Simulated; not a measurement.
Runs of the program on BeSe. Symmetry: F-43m, No. 216, cubic system. The conventional cell has a = 5.070 Å, b = 5.070 Å, c = 5.070 Å, α = 90.00°, β = 90.00°, γ = 90.00°. Se (site symmetry -43m) has 4 Be at 2.20 Å as nearest neighbours. Around Be (site symmetry -43m) lie 4 Se at 2.20 Å.

| task | level | potentials or basis | k mesh | cutoff (eV) | smearing | basis error allowed | mesh quality | gap on the mesh (eV) | pressure (GPa) | V0 of scaled cells (Å³/atom) | B0 (GPa) |
| --- | --- | --- | --- | --- | --- | --- | --- | --- | --- | --- | --- |
| equation of state | LDA | all-electron LAPW, scalar-relativistic | 9 × 9 × 9 | - | fermi-dirac 0.05 eV | 0.001 eV/atom | not flagged | - | - | (a) | 84 |
| phonons | PBE | all-electron LAPW, scalar-relativistic | 9 × 9 × 9 | 281 | fermi-dirac 0.05 eV | 0.001 eV/atom | not flagged | 2.62 | - | - | - |
| dielectric tensor | PBE | all-electron PAW datasets made for the crystal | 9 × 9 × 9 | 250 | fixed | - | not flagged | 2.62 | - | - | - |
| single point | PBE | all-electron LAPW, scalar-relativistic | 5 × 5 × 5 | 258 | fermi-dirac 0.03 eV | 0.001 eV/atom | coarse | 2.79 | 5.5 | - | - |
| single point | PBE | all-electron PAW datasets made for the crystal | 6 × 6 × 6 | 220 | fermi-dirac 0.05 eV | - | not flagged | (b) | 5.4 | - | - |
| single point | HSE06 | all-electron PAW datasets made for the crystal | 6 × 6 × 6 | 380 | fermi-dirac 0.05 eV | - | not flagged | 3.36 | 4.0 | - | - |
| equation of state | PBEsol | all-electron LAPW, scalar-relativistic | 9 × 9 × 9 | - | fermi-dirac 0.05 eV | 0.001 eV/atom | not flagged | - | - | 16.86 | 80 |
| single point | PBE0 | all-electron PAW datasets made for the crystal | 6 × 6 × 6 | 380 | fermi-dirac 0.05 eV | - | not flagged | 4.05 | 4.0 | - | - |

Alike in all rows: no spin polarisation; cell as given.

Problem. Estimate the missing entries.

Solution. (a) 16.40; (b) 2.53.

Caveats: some runs use coarse meshes; an odd mesh through Γ misses points on the zone boundary, where band edges often lie (some runs).

A k mesh can miss the band edges, and the runs leave out spin-orbit coupling on Se.

The runs don't all hold the same shells in valence.

Timing: 8 timed runs behind this took 3 to 97 s of wall time each (median 50 s), on one thread of Arm Neoverse V1 or Intel Xeon at 2.7 GHz. For example: PBE single point (2 runs, 2 atoms), 3 to 3.1 s each; LDA equation of state (2 atoms), 48 s; PBE phonon run, 51 s; PBEsol equation of state (2 atoms), 56 s; HSE06 single point (2 atoms), 70 s; PBE0 single point (2 atoms), 97 s. Launch command of the longest: `dft run input.yaml --threads 1 --pin off --max-ram 3072MiB --backend cpu --events-out ev --progress --plain --runs-dir out`. This isn't a like-for-like benchmark. The hosts were shared, and the program was a development build.
